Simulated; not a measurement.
HfV2 (Fd-3m): electronic heat capacity and spin susceptibility from the density of states

Level of theory: DFT PBE, scalar-relativistic, plane waves, PAW.

Plane waves to 420 eV, a k mesh through Γ of 8×8×8 on the computed 6-atom cell and Gaussian smearing (0.10 eV); no spin polarisation.

Relaxed cell: Fd-3m, a = 7.318 Å, b = 7.318 Å, c = 7.318 Å, α = 90.00°, β = 90.00°, γ = 90.00°, 6 atoms in the primitive cell. Whether it is the stable form of this composition wasn't checked.

The density of states at the Fermi level is 12.928 states/eV in the cell of 6 atoms (2 formula units; both spins, tetrahedra on a 12×12×12 mesh).

**Question.** What Sommerfeld coefficient and Pauli susceptibility does this give?

**Answer.** Per formula unit N(E_F) = 6.464 states/eV. γ = (π²/3) k_B² N(E_F) N_A = 2.357 mJ/(mol K²) per state/eV, so γ = 15.2 mJ/(mol K²), a mole of formula units. χ_P = μ_B² N(E_F) N_A = 3.23×10⁻⁵ emu/mol per state/eV gives 20.9×10⁻⁵ emu/mol. This is the bare band result: a measured γ of the same phase is as a rule larger by a factor 1 + λ from phonons and spin fluctuations, the spin part of χ is larger by the Stoner factor, and a measured χ also holds orbital and core terms. N(E_F) at one energy is sensitive to the mesh where the density of states has sharp peaks.

Spin-orbit coupling is left out, which matters for the bands of heavy elements. Spin polarisation was left out, and a magnetic state may lie lower.

A ferromagnetic start lost its moments in a first run, so spin was left out; other magnetic orders weren't tried.

Cost: 1 run of about 1.2 core-minutes, on Arm Neoverse V1 (shared hosts).